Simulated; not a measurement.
## Sr₄Ti₃O₁₀: do the settings matter for the field gradients?

Cell: a computed structure from the Materials Project (it need not be an observed phase), atoms as given.

Space group I4/mmm (No. 139); a = 3.9107, c = 28.1832 Å.

```csv
site,Wyckoff,site symmetry,x,y,z
Sr1,4e,4mm,0.0000,0.0000,0.5685
Sr3,4e,4mm,0.0000,0.0000,0.2976
Ti5,2a,4/mmm,0.0000,0.0000,0.0000
Ti6,4e,4mm,0.0000,0.0000,0.8599
O8,8g,2mm.,0.0000,0.5000,0.1389
O9,4e,4mm,0.0000,0.0000,0.7906
O11,4c,mmm.,0.5000,0.0000,0.0000
O13,4e,4mm,0.0000,0.0000,0.0695
```

One atom of each set is listed; the run and its k-mesh use a cell of 17 atoms with edges of 14.36, 14.36, 14.36 Å.

Reference run. Computed with an electronic-structure code: DFT, PBE, plane waves and PAW (field gradients read without the response of the frozen cores, which leaves them typically 4 to 6 % off), scalar-relativistic, 420 eV cutoff, Γ-centred 8×8×8 k-points, Fermi–Dirac smearing 0.02 eV.

**Question.** The input is changed as follows: `kpoints.mp_grid.grid`: [8, 8, 8] → [1, 1, 1]; `scf.max_iter`: not typed → 100. What happens to V_zz (10²¹ V/m²) and η?

**Answer.** 

```json
{"site": "Sr1", "V_zz reference": "0.71", "η reference": "0.00", "V_zz changed": "5.29", "η changed": "0.00"}
{"site": "Sr3", "V_zz reference": "-4.40", "η reference": "0.00", "V_zz changed": "2.47", "η changed": "0.00"}
{"site": "Ti5", "V_zz reference": "-0.26", "η reference": "0.00", "V_zz changed": "9.42", "η changed": "0.00"}
{"site": "Ti6", "V_zz reference": "-0.54", "η reference": "0.00", "V_zz changed": "9.54", "η changed": "0.00"}
{"site": "O8", "V_zz reference": "1.42", "η reference": "0.54", "V_zz changed": "-7.66", "η changed": "0.94"}
{"site": "O9", "V_zz reference": "-0.67", "η reference": "0.00", "V_zz changed": "1.30", "η changed": "0.00"}
{"site": "O11", "V_zz reference": "1.39", "η reference": "0.28", "V_zz changed": "-6.55", "η changed": "0.78"}
{"site": "O13", "V_zz reference": "1.41", "η reference": "0.00", "V_zz changed": "0.53", "η changed": "0.00"}
```

The largest change of V_zz is on Ti6, from -0.54 to 9.54. Small gradients that grow severalfold: Ti5 (-0.26 to 9.42). Where |V_zz| stays above 0.1, η moves most on O11, from 0.28 to 0.78. V_zz changes sign on Sr3 (same axis), O8 (same axis), O11 (same axis), O9 (same axis), Ti6 (same axis), Ti5 (same axis). At these positions the changed run has forces up to 4.6 eV/Å, so its atoms aren't at their own equilibrium. Its pressure is 23 GPa, against 3 GPa in the reference run. SCF iterations: 8 and 18. The changed input holds the Γ point alone as its k-mesh, so its numbers aren't properties of the crystal.

On the reference run: Without spin–orbit coupling (the program notes it for Sr) the gradients can shift by some per cent, and by up to a factor of two, as the program warns.

Of two timed runs behind this (inputs of 17 atoms), the shorter needed 4.1 s of wall time and the longer 74 s, on one thread of Intel Xeon Platinum 8259CL (Skylake/Cascade Lake). Launch command: `dft run input.yaml --threads 1 --pin off --max-ram 3072MiB --backend cpu --events-out ev --progress --plain --runs-dir out`. The hosts were shared, and the program was a development build.
